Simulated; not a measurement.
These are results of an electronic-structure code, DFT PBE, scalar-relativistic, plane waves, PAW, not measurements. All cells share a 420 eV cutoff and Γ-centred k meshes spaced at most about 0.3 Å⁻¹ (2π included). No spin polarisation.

These are static total energies at zero pressure.

Two forms of Li₃BrO were relaxed alike.

A.

Space group Pm-3m (No. 221). a = 3.987 Å, b = 3.987 Å, c = 3.987 Å, α = 90.00°, β = 90.00°, γ = 90.00°
| atom | site | symmetry | x | y | z |
| --- | --- | --- | --- | --- | --- |
| Li | 3d | 4/mm.m | 0.5000 | 0.0000 | 0.0000 |
| Br | 1b | m-3m | 0.5000 | 0.5000 | 0.5000 |
| O | 1a | m-3m | 0.0000 | 0.0000 | 0.0000 |

B.

Space group P6_3/mmc (No. 194). a = 5.917 Å, b = 5.917 Å, c = 5.371 Å, α = 90.00°, β = 90.00°, γ = 120.00°
```tsv
atom	site	symmetry	x	y	z
Li	6h	mm2	0.8728	0.7455	0.7500
Br	2d	-6m2	0.3333	0.6667	0.7500
O	2a	-3m.	0.0000	0.0000	0.0000
```

Task: Which is lower in energy, and by how much?

Result: A is lower, by 88 meV/atom. A has the antiperovskite type, space group Pm-3m (No. 221), 12.7 Å³/atom and a gap of 4.40 eV on its mesh; B has space group P6_3/mmc (No. 194), 16.3 Å³/atom and a gap of 1.70 eV. Counting Br or O atoms around Li (for each partner element, those within 1.25 times its shortest distance or 1.15 times the sum of covalent radii, where it is the nearest in units of that sum or under 1.3; a plus sign parts groups by distance over the sum of covalent radii), A has Li 6 and B has Li 2+2+2. The denser one is the lower, and pressure would at first widen the difference. Origin: A, reached from a cell as deposited in COD; B, invented. Shaken at random and relaxed again, A came back. Checks on A: no imaginary mode on a 2×2×2 q mesh.

Kohn–Sham gaps at this level usually fall short of measured ones. Cells without such a test can be saddle points.
